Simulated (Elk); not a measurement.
Turning relativity up and down in AlPt

```
CELL_PARAMETERS angstrom
3.09155 0.00000 0.00000
0.00000 3.09155 0.00000
0.00000 0.00000 3.09155
ATOMIC_POSITIONS crystal
Al 0.00000 0.00000 0.00000
Pt 0.50000 0.50000 0.50000
```

The cell is Materials Project entry mp-10903, used as a structure alone.

Computed with Elk 11.2.3 (with local patches); functional PBE, scalar-relativistic. Settings: a Γ-centred 10×10×10 k mesh, Fermi–Dirac smearing of 0.054 eV, R·Kmax = 7.5, lmax = 8, sphere radii Al 2.11, Pt 2.69 bohr, no spin polarisation. Methods: all-electron APW+lo with Dirac cores.

Spin–orbit coupling is left out of the bands (the Dirac cores keep it), which matters for the heavy atoms. Elk's basis wasn't converged run by run.

The speed of light is multiplied by the factor in the first column at a fixed cell: 100 is the non-relativistic limit, and factors under 1 make relativity stronger than in nature. Core levels are depths below the Fermi level (valence top where gapped); d and s states are counted within 12 eV under the Fermi level.

```tsv
c/c0	N(EF), interpolated DOS (states/eV/atom)	Pt 5s (eV)	Pt 4p splitting (eV)	centre of filled d (eV)	filled s in the sphere (e)	sphere electrons − Z, Pt
0.75	0.52	127.2	207.88	-3.31	1.02	-0.611
0.9	0.41	106.0	119.92	-3.73	0.73	-0.661
1	0.38	98.9	90.54	-3.93	0.65	?
1.15	?	92.5	63.94	-4.10	0.58	-0.675
100	0.34	76.7	0.01	-4.57	0.43	-0.667
```

Q: Fill in "sphere electrons − Z, Pt" for the row "1".

A: -0.671.

Q: Give the missing entry: row "1.15", column "N(EF), interpolated DOS (states/eV/atom)".

A: 0.36.

Q: How does the Pt 4p splitting scale with c?

A: From c/c0 = 0.75 to 1.15 it falls from 207.88 to 63.94 eV, a power of c^-2.76. First-order theory gives c^−2; the excess comes from higher orders in (Z/c)², which pull the p1/2 state in.

Cost: 5 timed runs behind this (inputs of 2 atoms) took 28 to 29 s of wall time each (median 29 s), on one thread of Arm Neoverse V1. Launch command: `OMP_NUM_THREADS=1 elk`. The hosts were shared with other jobs, which can slow a run.
